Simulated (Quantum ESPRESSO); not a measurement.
# GdTe under changes of volume

One of the cells (30.165 Å³/atom); the others are scaled copies at fixed shape and fractional positions:

```
CELL_PARAMETERS angstrom
0.00000 3.11293 3.11293
3.11293 0.00000 3.11293
3.11293 3.11293 0.00000
ATOMIC_POSITIONS crystal
Gd 0.00000 0.00000 0.00000
Te 0.50000 0.50000 0.50000
```

The cell comes from a database or a generator and needn't be the stable form of this composition.

```yaml
Program: Quantum ESPRESSO 7.5
Functional: PBE
Potentials_or_basis: SSSP 1.3 efficiency PBE
Cutoff: 748 eV
Density_cutoff: 5987 eV
k_mesh: 7 × 7 × 7
Occupations: fermi-dirac, width 0.05 eV
Spin: collinear spin, ferromagnetic start
Starting_moments: "[7.0, 0.0] μB"
```

```tsv
volume (Å³/atom)	energy over the lowest point (meV/atom)	pressure (GPa)
28.355	29.88	4.8
28.959	14.78	3.3
29.562	5.13	1.9
30.165	?	?
30.769	0.00	-0.3
31.372	3.53	-1.4
31.975	10.57	-2.2
```

Question: What does the run at 30.165 Å³/atom give?

Answer: Energy over the lowest point 0.38 meV/atom; pressure 0.7 GPa.

Worked out: A Birch-Murnaghan fit of order 3 (a polynomial in V^(-2/3)) to the other rows has its minimum at 30.52 Å³/atom with B0 = V·E''(V) = 55 GPa and B' = 4.6. It gives 0.38 meV/atom at 30.165 Å³/atom, against the run's 0.38, and -dE/dV = 0.7 GPa, against 0.7.

Energies are extrapolated to zero smearing.

Caveats: a cell with one magnetic atom can't hold antiferromagnetic order, which such compounds often take; without U or exact exchange the f levels are misplaced, which can shift volumes.

Timing: 7 timed runs behind this (PBE single point; inputs of 2 atoms) needed 2.1 to 3.6 min of wall time each (median 2.5 min), on one thread of Arm Neoverse V2. Launch command: `OMP_NUM_THREADS=1 pw.x -in pw.in > pw.out`. The hosts were shared with other jobs.
